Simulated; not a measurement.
This script for a test of the smearing width of Si₂Mo, space group I4/mmm with the program, Python API holds a mistake.

`si2mo.vasp`
```text
Si2Mo
1.0
  -1.12000000    1.12000000    2.75135000
   1.12000000   -1.12000000    2.75135000
   1.12000000    1.12000000   -2.75135000
Si Mo
2 1
Direct
   0.33300000    0.33300000    0.00000000
   0.66700000    0.66700000    0.00000000
   0.00000000    0.00000000    0.00000000
```

Script `si2mo.py`:
```python
import dft as az
from ase.io import read
import pandas as pd

atoms = read("si2mo.vasp", format="vasp")
si2mo = az.Crystal.from_ase(atoms)

base = si2mo.calculation()
base = base.functional(az.Functional.PBE)
base = base.kpoints(length=29)
base = base.basis(35 * az.Ry)
base = base.scf(max_iterations=55)
base = base.stress()

rows = []
for value in [0.25, 0.15, 0.1, 0.05, 0.025]:
    r = base.occupations("fermi_dirac", width=value).run(threads=1).report
    rows.append((value, r["free_energy_ev"] / len(r["lattice"]["sites"]), r["n_iterations"], sum(r["stress_gpa"][i][i] for i in range(3)) / 3, r["n_kpoints"]))

table = pd.DataFrame(rows, columns=["width (eV)", "F/atom (eV)", "iterations", "P (GPa)", "k-points"])
print(table.round(5).to_string(index=False))

for row in rows[:-1]:
    shift = 1000 * (row[1] - rows[-1][1])
    print(f"{row[0]}: {shift:+.2f} meV/atom" + ("  (within 2 meV)" if abs(shift) < 2 else ""))
```

```console
$ python si2mo.py
DeckWarning: crystal.symmetry: narrowed to the stabiliser of the k-point mesh — unitary ops 16 → 4; excluded 12 operations that carry a point of the 14×14×18 mesh (shift [0, 0, 0]) off the mesh (the [...]
 width (eV)  F/atom (eV)  iterations    P (GPa)  k-points
      0.250  -2054.60377           8 1817.54652       954
      0.150  -2054.59194           8 1817.43777       954
      0.100  -2054.58826           8 1817.36355       954
      0.050  -2054.58612           8 1817.27476       954
      0.025  -2054.58559           8 1817.15085       954
0.25: -18.18 meV/atom
0.15: -6.35 meV/atom
0.1: -2.68 meV/atom
0.05: -0.53 meV/atom  (within 2 meV)
```
(Warnings from the package without file and line, shortened.)

No error stopped it. What is wrong with the input all the same?

The fault: the cell is far too small. The correction:

```diff
--- si2mo.vasp
+++ si2mo.vasp
@@ -3,3 +3,3 @@
-  -1.12000000    1.12000000    2.75135000
-   1.12000000   -1.12000000    2.75135000
-   1.12000000    1.12000000   -2.75135000
+  -1.60000000    1.60000000    3.93050000
+   1.60000000   -1.60000000    3.93050000
+   1.60000000    1.60000000   -3.93050000
```

After the fix:

```console
$ python si2mo.py
DeckWarning: crystal.symmetry: narrowed to the stabiliser of the k-point mesh — unitary ops 16 → 4; excluded 12 operations that carry a point of the 10×10×13 mesh (shift [0, 0, 0]) off the mesh (the run samples exactly the mesh kpoints.mp_grid names, as under crystal.symmetry.detect: false, and its converged state has the mesh's symmetry, not the crystal's; ε∞, the Born charges and the force constants of a linear response (`dielectric:` by the response, `phonons.method: dfpt`) are averaged over [...]
 width (eV)  F/atom (eV)  iterations  P (GPa)  k-points
      0.250  -2076.38762           6  2.72783       361
      0.150  -2076.37674           6  2.35754       361
      0.100  -2076.37421           6  2.26605       361
      0.050  -2076.37298           6  2.23573       361
      0.025  -2076.37273           6  2.23323       361
0.25: -14.88 meV/atom
0.15: -4.01 meV/atom
0.1: -1.47 meV/atom  (within 2 meV)
0.05: -0.25 meV/atom  (within 2 meV)
```
(Warnings from the package without file and line, shortened.)

Caveats:
- Spin is left out of this run.
- The mesh is modest for a metal, so energies can be off by several to tens of meV an atom and pressures by half a GPa or more; differences at equal mesh fare better.
- A Fermi-Dirac width this large means warm electrons, whose thermal share enters the free energy.
- The narrowest width needs the finest mesh, so the last row is no converged reference.
- Pressure is positive in compression.
- The structure is a deposited one; some such entries were measured under pressure or heat, so a shift against it needn't be the functional's error alone.
- Hardware and time: 60 s on 1 thread of Arm Neoverse V2, on a shared host, peak memory 0.65 GiB.
